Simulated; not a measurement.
Crystal: MgO2.

```
Mg O
1.0
     4.82861    0.00000    0.00000
     0.00000    4.82861    0.00000
     0.00000    0.00000    4.82861
Mg O
4 8
Cartesian
  0.0000 0.0000 0.0000
  2.4143 0.0000 2.4143
  2.4143 2.4143 0.0000
  0.0000 2.4143 2.4143
  2.8461 4.3968 0.4318
  4.3968 0.4318 2.8461
  0.4318 2.8461 4.3968
  1.9825 1.9825 1.9825
  2.8461 2.8461 2.8461
  4.3968 1.9825 0.4318
  0.4318 4.3968 1.9825
  1.9825 0.4318 4.3968
```

The cell is a database's computed one.

| Property | Result |
| --- | --- |
| Program | unnamed code |
| Task | relaxation of cell and atoms |
| Functional | PBE |
| Potentials or basis | built-in PAW |
| Cutoff | 420 eV (not typed: the program's choice for these potentials) |
| k mesh | 6 × 6 × 6 |
| Occupations | fermi-dirac, width 0.05 eV |
| Spin | no spin polarisation |

At the start: volume 9.38 Å³/atom.

Task: Where does the relaxation end?

Result: It ends after 7 steps and the volume is 9.77 Å³/atom (+4.2 %); space group Pa-3 (No. 205, to 0.05 Å).

The path:
```csv
step,energy change (eV),largest force (eV/Å),volume (Å³)
1,0.0000,0.0813,112.58
2,-0.0443,0.0503,114.64
3,-0.0535,0.0107,116.84
4,-0.0530,0.0042,116.94
5,-0.0810,0.0033,116.94
6,-0.0796,0.0000,117.28
7,-0.0818,0.0001,117.28
```

Final structure:
```
CELL_PARAMETERS angstrom
4.89494 0.00000 0.00000
0.00000 4.89494 0.00000
0.00000 0.00000 4.89494
ATOMIC_POSITIONS crystal
Mg 0.00000 0.00000 0.00000
Mg 0.50000 0.00000 0.50000
Mg 0.50000 0.50000 0.00000
Mg 0.00000 0.50000 0.50000
O 0.58851 0.91149 0.08851
O 0.91149 0.08851 0.58851
O 0.08851 0.58851 0.91149
O 0.41149 0.41149 0.41149
O 0.58851 0.58851 0.58851
O 0.91149 0.41149 0.08851
O 0.08851 0.91149 0.41149
O 0.41149 0.08851 0.91149
```

Caveat: the plane-wave basis is chosen anew once the cell has moved, so the energies of steps on either side of that aren't comparable; the pressure holds a Pulay correction of +0.8 GPa for the finite cutoff.

Cost: the PBE cell relaxation behind this (12 atoms in its input) needed 4.3 s (wall time) on 4 threads of AMD EPYC 9R45 (Zen 5), with a peak memory of 0.58 GiB. Launch command: `dft run input.yaml --threads 4 --pin off --max-ram 11264MiB --backend cpu --events-out ev --progress --plain --runs-dir out`. The host was shared, so the time is rough. The program was a development build.
